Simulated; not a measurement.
**Point defect: Zn on a Ga site in GaP**

All numbers below come from an electronic-structure code, DFT PBE, scalar-relativistic, plane waves, PAW. Run with 420 eV cutoff, 2×2×2 k-mesh, Gaussian smearing of 0.01 eV, collinear spin in charge 0 alone.

Host crystal, relaxed:

```
Ga P
1.0
     0.00000    2.75256    2.75256
     2.75256    0.00000    2.75256
     2.75256    2.75256    0.00000
Ga P
1 1
Direct
  0.00000 0.00000 0.00000
  0.75000 0.75000 0.75000
```

Supercell of 54 atoms, rows in host cell vectors: 0 3 0; 0 0 3; 3 0 0. Atoms relax at the host's cell from a start displaced at random by 0.06 Å near the defect, so other minima may exist. The cell is small, so energies carry finite-size errors of tenths of an eV. The host's Kohn–Sham gap is 1.58 eV. Atoms are taken from and returned to the elements' standard states. Charged cells are corrected for image charges with the computed static dielectric tensor (mean 12.9) and aligned with the host's potential at far atoms (alignment terms reach 0.02 eV). No band-filling term is added, and the Fermi level counts from the host's valence band top.

Defect: Zn on a Ga site set at (0.000, 0.000, 0.000) of the host cell. Before relaxation its nearest neighbours are 4 P at 2.38 Å.

```json
{"charge": "0", "E_f at the valence band top (eV)": "0.87", "over the neutral state (eV)": "0.00", "moment (μB)": "0.24", "largest move (Å)": "0.03", "atoms near the site": "4 P at 2.37 Å"}
{"charge": "-1", "E_f at the valence band top (eV)": "1.02", "over the neutral state (eV)": "0.15", "moment (μB)": "0.00", "largest move (Å)": "0.03", "atoms near the site": "4 P at 2.37 Å"}
```

Among the charges computed the stable one is 0 at the valence band top, changing to -1 at 0.15 eV. In charge 0 the cell has partly filled bands: a level of the defect may be part filled, the carrier may sit in the host's bands, or levels may cross between the k points, so transitions that involve it are doubtful. Fractional moments come from partly filled bands of the small cell.

Cost: 3 runs of about 120 core-minutes in all, on Intel Xeon Processor @ 2.50GHz (Skylake/Cascade Lake) (shared hosts).